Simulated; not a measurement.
**GaAs with nitrogen replacing As — gradients around a point defect**

Defect: nitrogen replacing As, neutral cell, 54 atoms; a supercell of GaAs (zinc blende type, F-43m) built from an entry of the Crystallography Open Database (COD), with all atoms left at the host's positions.

```cif
data_Ga27As26N
_symmetry_space_group_name_H-M 'F-43m'
_symmetry_Int_Tables_number 216
_cell_length_a 16.9611
_cell_length_b 16.9611
_cell_length_c 16.9611
_cell_angle_alpha 90.000
_cell_angle_beta 90.000
_cell_angle_gamma 90.000
loop_
_atom_site_label
_atom_site_type_symbol
_atom_site_symmetry_multiplicity
_atom_site_Wyckoff_symbol
_atom_site_fract_x
_atom_site_fract_y
_atom_site_fract_z
Ga1 Ga 16 e 0.4167 0.0833 0.4167
Ga3 Ga 24 g 0.7500 0.0833 0.7500
Ga5 Ga 48 h 0.7500 0.9167 0.5833
Ga14 Ga 4 d 0.7500 0.7500 0.7500
Ga18 Ga 16 e 0.0833 0.5833 0.9167
N N 4 a 0.5000 0.0000 0.5000
As29 As 48 h 0.6667 0.0000 0.6667
As32 As 16 e 0.8333 0.8333 0.6667
As36 As 16 e 0.1667 0.6667 0.8333
As42 As 24 f 0.0000 0.6667 0.0000
```

One atom of each set is listed; the run and its k-mesh use a cell of 54 atoms with edges of 11.99, 11.99, 11.99 Å.

Computed with an electronic-structure code: DFT, PBE, plane waves and PAW, scalar-relativistic, 420 eV cutoff, Γ-centred 2×2×2 k-points, Fermi–Dirac smearing 0.01 eV.

C_Q = eQV_zz/h, which is 24.18 MHz for Q = 1 b and V_zz = 10²¹ V/m²; η = (V_xx − V_yy)/V_zz.

Moments used: Q(14N) = 20.44 mb; Q(69Ga) = 171.0 mb; Q(75As) = 311.0 mb.

(1) What gradients do the nuclei at and around the defect feel?

Answers

(1) The run is not spin-polarised.

| site | atoms alike | distance (Å) | to the next image (Å) | V_zz (10²¹ V/m²) | η | C_Q (MHz) |
| --- | --- | --- | --- | --- | --- | --- |
| N | 1 | 0.00 | 11.99 | 0.00 | – | 0 |
| Ga1 | 4 | 2.45 | 10.09 | 6.21 | 0.00 | 25.7 |
| As29 | 12 | 4.00 | 8.00 | 1.06 | 0.14 | 8.00 |
| Ga5 | 12 | 4.69 | 8.36 | 0.038 | 0.40 | 0.156 |
| As42 | 6 | 5.65 | 8.94 | 0.049 | 0.99 | 0.369 |
| Ga3 | 6 | 6.16 | 6.16 | 0.18 | 0.32 | 0.731 |
| As36 | 4 | 6.92 | 6.92 | -0.032 | 0.00 | -0.244 |
| As32 | 4 | 6.92 | 6.92 | 0.014 | 0.00 | 0.107 |
| Ga18 | 4 | 7.34 | 7.34 | 0.029 | 0.00 | 0.121 |
| Ga14 | 1 | 7.34 | 7.34 | 0.00 | – | 0 |

In the pure host every site is cubic and has no gradient, so all of these come from the defect and its images; values under about 0.05 can also be numerical noise.

The impurity has 4 Ga at 2.45 Å.

The defect repeats with the cell of 54 atoms, so it feels its images. Ga3, As36, As32, Ga18 and Ga14 lie about as near to a second image as to the first, so V_zz and η there (zeros too) aren't those beside a lone defect. With a gap of 0.3 eV on this mesh, small gradients can still move by 0.1 × 10²¹ V/m² or more as the k-mesh gets denser. The neighbours have not yet relaxed around the defect (largest force 2.1 eV/Å), and relaxing can change the values around it severalfold.

A run of the calculation behind this (54 atoms in its input) took 2.1 min (wall time) on 4 threads of Arm Neoverse V1, with a peak memory of 5.7 GiB. Launch command: `dft run input.yaml --threads 4 --pin off --max-ram 8192MiB --backend cpu --events-out ev --progress --plain --runs-dir out`. The machine was shared with other jobs. The program was a development build.
